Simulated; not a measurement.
Convergence of BRh with the smearing width on a coarse mesh

These are results of an electronic-structure code, DFT PBE, scalar-relativistic, plane waves, PAW, not measurements.

```xyz
4
Lattice="3.3771 0.0000 0.0000 -1.6885 2.9246 0.0000 0.0000 0.0000 4.0957" Properties=species:S:1:pos:R:3 pbc="T T T"
B     0.0000    0.0000    0.0000
B     0.0000    0.0000    2.0478
Rh    1.6885    0.9749    3.0718
Rh    0.0000    1.9498    1.0239
```

The plane-wave cutoff is 420 eV and the Γ-centred k-mesh is 8×8×5. The spin treatment is unpolarised.

The atoms are held and the smearing width on a coarse mesh is swept. Energies are extrapolated to zero smearing and count from the reference run, 15×15×10 Γ-centred mesh, Gaussian smearing 0.1 eV. The cell isn't necessarily relaxed at this level. Pressure is positive in compression.

```csv
"rule, width (eV)",ΔE (meV/atom),"ΔF, free energy (meV/atom)",P (GPa)
Gaussian 0.01,-1.19,-0.84,3.26
Gaussian 0.05,-1.23,-0.95,3.27
Gaussian 0.1,?,?,?
Gaussian 0.2,-1.23,-1.94,3.30
Gaussian 0.4,-0.60,-5.49,3.40
```

(1) Fill in the withheld rows.

## Answers

(1) The withheld rows:

```
rule, width (eV)  ΔE (meV/atom)  ΔF, free energy (meV/atom) P (GPa)
    Gaussian 0.1          -1.26                       -1.15     3.28
```

Timing: 5 timed runs behind this (PBE single point; inputs of 4 atoms) needed 0.47 to 0.52 s of wall time each (median 0.5 s), on 2 threads (processor not recorded). The program was a development build.
